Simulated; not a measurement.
**Li3Sb: deformation potentials from a series**

```xyz
4
Lattice="0.0000 3.2795 3.2795 3.2795 0.0000 3.2795 3.2795 3.2795 0.0000" Properties=species:S:1:pos:R:3 pbc="T T T"
Li    3.2795    3.2795    3.2795
Li    1.6398    1.6398    1.6398
Li    4.9192    4.9192    4.9192
Sb    0.0000    0.0000    0.0000
```

Atom numbers follow the list: Li1, Li2, Li3, Sb4.

Conventional cell: a = 6.559 Å, b = 6.559 Å, c = 6.559 Å, α = 90.00°, β = 90.00°, γ = 90.00°. Around Li (atom 1) lie 8 Li at 2.84 Å. Li (atom 2) is surrounded by 4 Li at 2.84 Å and 4 Sb at 2.84 Å. Sb (atom 4) has 8 Li at 2.84 Å as nearest neighbours.

The geometry is COD entry 1011380, unchecked; take it as a test cell. It is an old determination, and later ones may differ.

Spin–orbit coupling is left out, though it moves levels of the heavy atoms by tenths of an eV or more.

Theory: DFT, LDA, all-electron LAPW, scalar-relativistic.

Numerical set-up: a Γ-centred 11×11×11 k mesh, Fermi–Dirac smearing of 0.08 eV, basis error target 0.5 meV/atom, no spin polarisation.

The strain is applied along the Cartesian axes of the cell as listed (the other components stay zero). Fractional coordinates are held (clamped ions).

Only quantities that a quadratic follows smoothly over the whole series are listed; rougher ones are left out.

```csv
εxx = εyy,"direct gap at Γ, from the mean of the top three filled levels (eV)",singlet less doublet of the top filled triplet at Γ (eV)
-0.0200,2.464,0.017
0.0000,2.211,0.000
0.0100,2.092,-0.010
0.0200,1.978,-0.022
```

Q: Fit the series and give the slopes at zero strain.

A: Least-squares fits y = p0 + p1 x + p2 x² to the rows give direct gap at Γ, from the mean of the top three filled levels (eV): p1 = -12.2, p2 = 25; singlet less doublet of the top filled triplet at Γ (eV): p1 = -0.972, p2 = -6.6. Without spin–orbit coupling the singlet lies 3b(εzz − εxx) above the doublet in the usual convention, so the shear deformation potential is b = 0.32 eV.

Q: One run, at εxx = εyy = -0.0100, is withheld. Predict its row.

A: The fits give 2.335, 0.009; the run gave 2.335, 0.009.

Cost: 5 timed runs behind this (inputs of 4 atoms) took 12 to 26 s of wall time each (median 25 s), on one thread of Arm Neoverse V2 or Intel Xeon 6975P-C (Granite Rapids). Launch command: `dft run input.yaml --threads 1 --pin off --max-ram 4096MiB --backend cpu --events-out ev --progress --plain --runs-dir out`. The hosts were shared with other jobs. The program was a development build.
